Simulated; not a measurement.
**Structures of ZrP2: which is lowest?**

Plane-wave DFT with scalar-relativistic PAW potentials, cutoff 420 eV, Γ-centred meshes chosen by cell and gap, Gaussian smearing with energies taken to zero width. Every cell was relaxed (cell and atoms) in a run of its own, within the symmetry of its start. Functional: PBE.

Relaxed structures (starts from databases or built by putting these elements on another compound's sites):
A. I4/mmm, 3 atoms in the computed cell, a = 3.536 Å, c = 8.238 Å; sites (symmetry × multiplicity) Zr 4/mmm × 2, P -4m2 × 4; start: built
B. Pnma, 12 atoms in the computed cell, a = 6.499 Å, b = 3.523 Å, c = 8.804 Å; sites (symmetry × multiplicity) Zr .m. × 4, P .m. × 4 + .m. × 4; start: database
C. Pnnm, 6 atoms in the computed cell, a = 5.337 Å, b = 6.434 Å, c = 3.707 Å; sites (symmetry × multiplicity) Zr ..2/m × 2, P ..m × 4; start: built
D. Cmcm, 6 atoms in the computed cell, a = 3.526 Å, b = 14.460 Å, c = 3.874 Å; sites (symmetry × multiplicity) Zr m2m × 4, P m2m × 4 + m2m × 4; start: built
E. I4_1/amd, 6 atoms in the computed cell, a = 3.496 Å, c = 20.296 Å; sites (symmetry × multiplicity) Zr -4m2 × 4, P 2mm. × 8; start: built

**Question.** Rank them by energy. Could pressure change the order?

**Answer.**
| structure | group | E − E(lowest) (meV/atom) | V (Å³/atom) | gap on mesh (eV) |
| --- | --- | --- | --- | --- |
| B | Pnma | 0.0 | 16.80 | 0.00 |
| D | Cmcm | 243 | 16.46 | 0.00 |
| A | I4/mmm | 258 | 17.17 | 0.00 |
| E | I4_1/amd | 390 | 20.67 | 0.00 |
| C | Pnnm | 457 | 21.22 | 0.00 |

B is lowest, 243 meV/atom under D. The two lowest differ in volume by under 3 %, too little for a first-order estimate of what pressure does to that pair (other pairs aren't weighed here); with rigid cells even 3 % in favour of the higher one would need about 77 GPa. Other structures may lie lower than all of these, and vibrations aren't counted.

Timing: 5 timed runs behind this (PBE cell relaxation; inputs of 3 to 12 atoms) took 1.7 to 8.5 min of wall time each (median 3.4 min), on one thread of various Arm Neoverse and Intel Xeon processors. Launch command: `dft run input.yaml --threads 1 --pin off --max-ram 2560MiB --backend cpu --events-out ev --progress --plain --runs-dir out`. The hosts were shared, and the program was a development build.
